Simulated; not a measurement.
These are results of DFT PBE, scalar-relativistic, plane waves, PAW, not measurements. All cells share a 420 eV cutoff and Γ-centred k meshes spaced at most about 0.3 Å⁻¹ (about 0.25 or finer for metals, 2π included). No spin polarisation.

All energies are static (0 K, no zero-point motion).

Question: Which of these relaxed structures of TiAl2 is the lowest in energy?
A.

```xyz
3
Lattice="1.4597 0.8427 6.7346 -1.4597 0.8427 6.7346 0.0000 -1.6855 6.7346" Properties=species:S:1:pos:R:3 pbc="T T T"
Ti    0.0000    0.0000    0.0000
Al    0.0000    0.0000   15.7088
Al    0.0000    0.0000    4.4950
```

B.

```xyz
6
Lattice="1.9663 -6.0751 0.0000 1.9663 6.0751 0.0000 0.0000 0.0000 4.0085" Properties=species:S:1:pos:R:3 pbc="T T T"
Ti    1.9663   -1.8960    0.0000
Ti    1.9663    1.8960    0.0000
Al    0.0000    0.0000    0.0000
Al    1.9663   -3.9742    2.0042
Al    1.9663    3.9742    2.0042
Al    1.9663    0.0000    2.0042
```

Answer: B. The other, A, lies 225 meV/atom higher. Forms: B Cmmm; A R-3m. Counting all near atoms (those within 1.25 times the shortest distance at each site): B has Ti 12, Al 12; A has Ti 12, Al 12. Origin: A, invented; B, reached from a cell as deposited in COD, among other starts. Shaken at random and relaxed again, B came back.

Cells without such a test can be saddle points. Some candidate types were left out of the draw beforehand, so a known form may be missing.
